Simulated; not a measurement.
Cell and atoms are relaxed with the symmetry kept. Start:

```xyz
9
Lattice="-2.0200 2.0200 8.9990 2.0200 -2.0200 8.9990 2.0200 2.0200 -8.9990" Properties=species:S:1:pos:R:3 pbc="T T T"
Sr    0.0000    0.0000   12.0767
Sr    0.0000    0.0000    5.9213
Fe    2.0200    0.0000    0.0000
Fe    0.0000    2.0200    0.0000
S     0.0000    0.0000    1.6884
S     0.0000    0.0000   16.3096
O     0.0000    0.0000    8.9990
F     2.0200    0.0000    4.4995
F     0.0000    2.0200    4.4995
```

The calculation used DFT PBE+U, scalar-relativistic, plane waves, PAW.

Cutoff 420 eV; k points 10×10×10 on the computed 9-atom cell (Γ-centred); Gaussian smearing, width 0.02 eV; U_eff Fe 5.30 eV on the d shells (Löwdin-orthogonalised atomic orbitals); collinear spin from starting moments 0 0 3.67 3.67 0.12 0.12 0.19 0 0 μB.

Question: What does it relax to?

Answer: The volume increases by 0.82 Å³/atom to 17.14 Å³/atom, and the energy falls by 12.3 meV/atom. The cell ends with a moment of 8.00 μB (only this magnetic start was tried). Final structure:
```yaml
crystal:
  lattice:
    - [-2.05915, 2.05915, 9.09337]
    - [2.05915, -2.05915, 9.09337]
    - [2.05915, 2.05915, -9.09337]
  atoms:
    - { symbol: Sr, position: [0.67209, 0.67209, 0.00000] }
    - { symbol: Sr, position: [0.32791, 0.32791, 0.00000] }
    - { symbol: Fe, position: [0.00000, 0.50000, 0.50000] }
    - { symbol: Fe, position: [0.50000, 0.00000, 0.50000] }
    - { symbol: S, position: [0.09511, 0.09511, 0.00000] }
    - { symbol: S, position: [0.90489, 0.90489, 0.00000] }
    - { symbol: O, position: [0.50000, 0.50000, 0.00000] }
    - { symbol: F, position: [0.25000, 0.75000, 0.50000] }
    - { symbol: F, position: [0.75000, 0.25000, 0.50000] }
```

The state reached may not be the lowest one. The program reads another magnetic order as possibly lower. Moments started parallel, and an antiferromagnetic order may lie lower.

Cost: 1 run of about 23 core-minutes, on Arm Neoverse V2 (shared hosts).